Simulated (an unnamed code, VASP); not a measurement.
## MgTe: VASP beside the unnamed code

The input INCAR:

```
SYSTEM = MgTe
ALGO = Fast ; EDIFF = 1E-6
ENCUT = 520 ; GGA = PS
ISIF = 2 ; ISMEAR = 0
LASPH = .TRUE. ; LCHARG = .TRUE.
LELF = .TRUE. ; LREAL = .FALSE.
LVHAR = .TRUE. ; LWAVE = .FALSE.
NBANDS = 11 ; NELM = 100
PREC = Accurate ; SIGMA = 0.01
```

Contents of KPOINTS:

```
k-points
0
G
  6 6 6
  0 0 0
```

POSCAR

```
MgTe
1.0
    4.2036020000      0.0000000000      0.0000000000
    2.1018010000      3.6404261194      0.0000000000
    2.1018010000      1.2134753731      3.4322266606
Mg Te
1 1
Direct
    0.0000000000      0.0000000000      0.0000000000
    0.5000000000      0.5000000000      0.5000000000
```

Input for the unnamed code:

```yaml
crystal:
  lattice:
    - [4.203602, 0.0, 0.0]
    - [2.1018010000000005, 3.640426119399074, 0.0]
    - [2.1018010000000005, 1.2134753731330248, 3.4322266605809504]
  atoms:
    - { symbol: Mg, position: [0.0, 0.0, 0.0] }
    - { symbol: Te, position: [0.49999999999999994, 0.49999999999999994, 0.49999999999999994] }
basis:
  ecutwfc: 462.593566181796
kpoints:
  mp_grid:
    grid: [6, 6, 6]
hamiltonian:
  xc: pbesol
scf:
  convergence:
    dr2_threshold: 1.0e-07
  occupations:
    method: fixed
output:
  bader: true
  eigenvalues: true
```

The cell comes from a database or a generator and needn't be the stable form of this composition.

Alike in both runs: task single point; functional PBEsol; k mesh 6 × 6 × 6; no spin polarisation.

```csv
,VASP,unnamed code
version,VASP 6.6.1,unnamed code
potentials or method,"VASP PAW PBE potentials, release 64 (Mg, Te)","plane waves, PAW"
plane-wave cutoff (eV),520,463
occupations,"gaussian, width 0.01 eV",fixed
valence electrons in the cell,8,26
```

```tsv
	VASP	unnamed code	unnamed code less VASP
gap on the k mesh at the Fermi level (eV)	0.42	0.44	+0.017
```

The two sets of potentials don't hold the same shells in valence.

Caveats: spin-orbit coupling is left out, which moves the levels of the heavy elements. A k mesh can miss the band edges. A hybrid or GW would open this gap; PBEsol tends to underestimate it.
